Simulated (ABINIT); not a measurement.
The system is TaRu.

```
Ta Ru
1.0
     3.18700    0.00000    0.00000
     0.00000    3.18700    0.00000
     0.00000    0.00000    3.18700
Ta Ru
1 1
Direct
  0.50000 0.50000 0.50000
  0.00000 0.00000 0.00000
```

```yaml
Program: ABINIT 10.8.3 (patched build)
Task: single point
Functional: PBE
Potentials_or_basis: JTH PAW PBE v2.0
Cutoff: 517 eV
k_mesh: 8 × 8 × 8
Occupations: fermi-dirac, width 0.05 eV
Spin: no spin polarisation
```

On this cell: pressure -2.8 GPa; largest force zero by symmetry; band gap on the k mesh none (metal or under the smearing width).

The same run follows on a disturbed copy (atoms moved at random, drawn with an rms of 0.05 Å):

```xyz
2
Lattice="3.1870 0.0000 0.0000 0.0000 3.1870 0.0000 0.0000 0.0000 3.1870" Properties=species:S:1:pos:R:3 pbc="T T T"
Ta    1.5433    1.5920    1.6157
Ru   -0.0075   -0.0529    0.0197
```

What changes?

The energy (extrapolated to zero smearing) moves by +4.3 meV/atom; pressure -2.5 GPa; largest force 0.264 eV/Å; band gap on the k mesh none (metal or under the smearing width).

Forces on the atoms (eV/Å):
```
Ta   0.170 -0.201 -0.010
Ru  -0.170  0.201  0.010
```

Stress tensor (GPa, compression positive):
```
-2.57 -0.12 -0.01
-0.12 -2.67  0.01
-0.01  0.01 -2.30
```

Cost: of two timed runs behind this (PBE single point; inputs of 2 atoms), the shorter took 26 s of wall time and the longer 2.6 min, on one thread of Arm Neoverse V1. Launch command: `abinit run.abi > log 2>&1`. The hosts were shared with other jobs, which can slow a run.
